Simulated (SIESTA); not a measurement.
Runs of SIESTA 5.4.2 on ZrO2. Symmetry: Fm-3m, No. 225, cubic system. The conventional cell has a = 5.090 Å, b = 5.090 Å, c = 5.090 Å, α = 90.00°, β = 90.00°, γ = 90.00°. Around Zr (site symmetry m-3m) lie 8 O at 2.20 Å. O (site symmetry -43m) is surrounded by 4 Zr at 2.20 Å. Measurements of this composition are mostly on another form, of space group No. 14.

```csv
task,level,potentials or basis,cell,gap on the mesh (eV),pressure (GPa),V0 of scaled cells (Å³/atom),B0 (GPa)
equation of state,PBEsol,"PseudoDojo 0.4 standard (PBEsol files), DZP (energy shift 0.003 Ry; two zetas on semicore shells)",as given,-,-,11.08,250
equation of state,PBE,"PseudoDojo 0.4 standard (PBE files), DZP (energy shift 0.003 Ry; two zetas on semicore shells)",as given,-,-,11.42,235
single point,PBE,"PseudoDojo 0.4 standard (PBE files), DZP (energy shift 0.003 Ry; two zetas on semicore shells)",as given,(c),9.8,-,-
single point,PBE,"PseudoDojo 0.4 standard (PBE files), DZP (energy shift 0.003 Ry; two zetas on semicore shells)","atoms moved at random, drawn with an rms of 0.05 Å",3.27,11.0,-,-
equation of state,LDA,"PseudoDojo 0.4 standard (LDA files), DZP (energy shift 0.003 Ry; two zetas on semicore shells)",as given,-,-,(b),(a)
```

Alike in all rows: no spin polarisation; k mesh 9 × 9 × 9; smearing fermi-dirac 0.05 eV; grid cutoff 800 Ry; energy shift 0.003 Ry.

Problem. Estimate the missing entries.

Solution. (a) 265; (b) 10.85; (c) 3.19.

Caveats: the basis of atomic orbitals isn't converged, which shifts pressures, moduli and gaps; an odd mesh through Γ misses points on the zone boundary, where band edges often lie (some runs).

A k mesh can miss the band edges, and the runs leave out spin-orbit coupling on Zr.

Wall time of the runs with 3 atoms in the input: PBE single point (2 runs), 61 to 63 s each; PBE equation of state, 7.3 min; LDA equation of state, 11 min; PBEsol equation of state, 12 min. They ran on one thread of AMD EPYC 7R43 (Zen 3) or Arm Neoverse V1. This isn't a like-for-like benchmark. The hosts were shared, so the times are rough.
